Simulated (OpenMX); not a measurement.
Here is an OpenMX 3.8.5 calculation.

Contents of run.py:

```python
from ase.io import read
from ase.calculators.openmx import OpenMX
from ase.calculators.mixing import SumCalculator
from dftd3.ase import DFTD3

atoms = read('YTe.cif')

def calculator():
    omx = OpenMX(
        label='YTe',
        command='openmx',
        nohup=True,
        xc='GGA-PBE',
        kpts=(7, 7, 7),
        system_currentdirectory='./',
        data_path='./DFT_DATA13',
        level_of_fileout=0,
        definition_of_atomic_species=[['Te', 'Te7.0-s3p2d2f1', 'Te_PBE13'], ['Y', 'Y8.0-s3p2d2', 'Y_PBE13']],
        atoms_speciesandcoordinates_unit='Ang',
        atoms_speciesandcoordinates=[['1', 'Te', '0', '0', '0', 8.0, 8.0], ['2', 'Y', '0', '0', '0', 5.5, 5.5]],
        scf_spinpolarization='off',
        scf_electronictemperature=580.226,
        scf_energycutoff=500.0,
        scf_maxiter=100,
        scf_eigenvaluesolver='band',
        scf_mixing_type='rmm-diisk',
        scf_init_mixing_weight=0.05,
        scf_min_mixing_weight=0.001,
        scf_max_mixing_weight=0.3,
        scf_mixing_history=25,
        scf_mixing_startpulay=8,
        scf_criterion=1e-08,
    )
    return SumCalculator([omx, DFTD3(method='pbe', damping='d3zero')])

atoms.calc = calculator()
print('stress_eV_A3', atoms.get_stress().round(8).tolist())
print('forces_eV_A', atoms.get_forces().round(6).tolist())
print('energy_eV', round(atoms.get_potential_energy(), 6))
print('dispersion_eV', round(atoms.calc.mixer.calcs[1].get_potential_energy(atoms), 6))
```

File YTe.cif:

```cif
data_YTe
_cell_length_a 4.29920923
_cell_length_b 4.29920923
_cell_length_c 4.29920923
_cell_angle_alpha 60.00000000
_cell_angle_beta 60.00000000
_cell_angle_gamma 60.00000000
_space_group_name_H-M_alt 'P1'
_space_group_name_Hall 'P 1'
_space_group_IT_number 1
loop_
_space_group_symop_operation_xyz
'x,y,z'
loop_
_atom_site_label
_atom_site_type_symbol
_atom_site_symmetry_multiplicity
_atom_site_Wyckoff_symbol
_atom_site_fract_x
_atom_site_fract_y
_atom_site_fract_z
_atom_site_occupancy
Te1 Te 1 a 0.0000000000 0.0000000000 0.0000000000 1
Y1 Y 1 a 0.5000000000 0.5000000000 0.5000000000 1
```

Potentials or basis: OpenMX 2013 PBE set, Te7.0-s3p2d2f1, Y8.0-s3p2d2, grid cutoff 500 Ry.

Command:

```sh
$ python run.py > run.log
```

Question: Predict the pressure.

Answer: 2.7 GPa.

Question: Predict the band gap on the k mesh.

Answer: None (metal or under the smearing width).

Question: What does it give for the dispersion energy per atom?

Answer: -0.310 eV.

Caveat: the basis of atomic orbitals isn't converged, which shifts pressures, moduli and gaps; pairwise dispersion overbinds metals, which lowers pressure and volume. The run has no spin-orbit coupling, so splittings on Te are missing.

Run time: the PBE+D3 single point behind this (2 atoms in its input) took 83 s (wall time) on one thread of Arm Neoverse V2. The host was shared, so the time is rough.
